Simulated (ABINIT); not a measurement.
BaC2:

```
Ba C
1.0
    -2.20352    2.20352    3.63449
     2.20352   -2.20352    3.63449
     2.20352    2.20352   -3.63449
Ba C
1 2
Direct
  0.00000 0.00000 0.00000
  0.41299 0.41299 0.00000
  0.58701 0.58701 0.00000
```

The cell comes from a database or a generator and needn't be the stable form of this composition.

Program: ABINIT 10.8.3 (patched build). Alike in all runs: task band structure; no spin polarisation; cell as given; k mesh 9 × 9 × 9; smearing fermi-dirac 0.05 eV.

Question: Order these runs on this cell by their pressure, lowest first.
A. level r2SCAN; potentials or basis JTH PAW PBE v2.0; cutoff (eV) 626; fine-grid cutoff 1224.51 eV
B. level PBEsol; potentials or basis PseudoDojo NC SR PBEsol v0.4.1 standard; cutoff (eV) 1116
C. level LDA; potentials or basis JTH PAW LDA v2.0; cutoff (eV) 517; fine-grid cutoff 1034.03 eV

Answer: C (-3.8 GPa), B (-2.0 GPa), A (0.1 GPa).

Caveats: this set's barium file shifts pressures by 1.5 GPa and gaps by 0.1 eV against other sets (some runs); the atomic spheres overlap (some runs); the PAW data sets were made with another functional, which shifts forces and pressure a little (some runs); this set's barium file shifts pressures by 1 GPa against other sets (some runs); this release of the barium file is off (some runs).

Wall times with 3 atoms in the input: LDA band structure, 31 s; PBEsol band structure, 2 min; r2SCAN band structure, 2.3 min. They ran on 4 MPI ranks of Arm Neoverse V2. Launch command: `mpirun --bind-to none -np 4 abinit run.abi > log 2>&1`. Each time covers all that its run computed. The hosts were shared, so the times are rough.
